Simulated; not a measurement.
Runs of the program on ZrS. Symmetry: Fm-3m, No. 225, cubic system. Conventional cell: a = 5.250 Å, b = 5.250 Å, c = 5.250 Å, α = 90.00°, β = 90.00°, γ = 90.00°. Around Zr (site symmetry m-3m) lie 6 S at 2.62 Å. S (site symmetry m-3m) has 6 Zr at 2.62 Å as nearest neighbours.

| task | level | potentials or basis | spin | k mesh | cutoff (eV) | pressure (GPa) |
| --- | --- | --- | --- | --- | --- | --- |
| elastic constants | LDA | all-electron LAPW, scalar-relativistic | off | 7 × 7 × 7 | 223 | -9.0 |
| band structure | r2SCAN | all-electron LAPW, scalar-relativistic | off | 9 × 9 × 9 | 212 | -2.0 |
| band structure | BLYP | all-electron LAPW, scalar-relativistic | off | 9 × 9 × 9 | 212 | (a) |
| band structure | LDA | all-electron LAPW, relativistic spinors | SOC, no magnetisation | 7 × 7 × 7 | 213 | -9.0 |

Alike in all rows: cell as given; smearing fermi-dirac 0.05 eV; basis error allowed 0.001 eV/atom.

Q: Fill in the values left out.

A: (a) 5.4.

Caveats: the k mesh is thin for a metal, which can move the energy by tens of meV per atom (some runs); a metal's response needs a denser mesh (some runs); the cell is more than 3 GPa from zero pressure, which shifts response properties (some runs); elastic constants of metals need much finer meshes, so these are rough (some runs).

Runs at the PBE level aren't shown here.

Wall time of the runs with 2 atoms in the input: BLYP band structure, 7.7 s; r2SCAN band structure, 11 s; LDA elastic-constant run, 32 s; LDA band structure with spin-orbit coupling, 47 s. They ran on one thread of Arm Neoverse V2. This isn't a like-for-like benchmark. The hosts were shared, so the times are rough. The program was a development build.
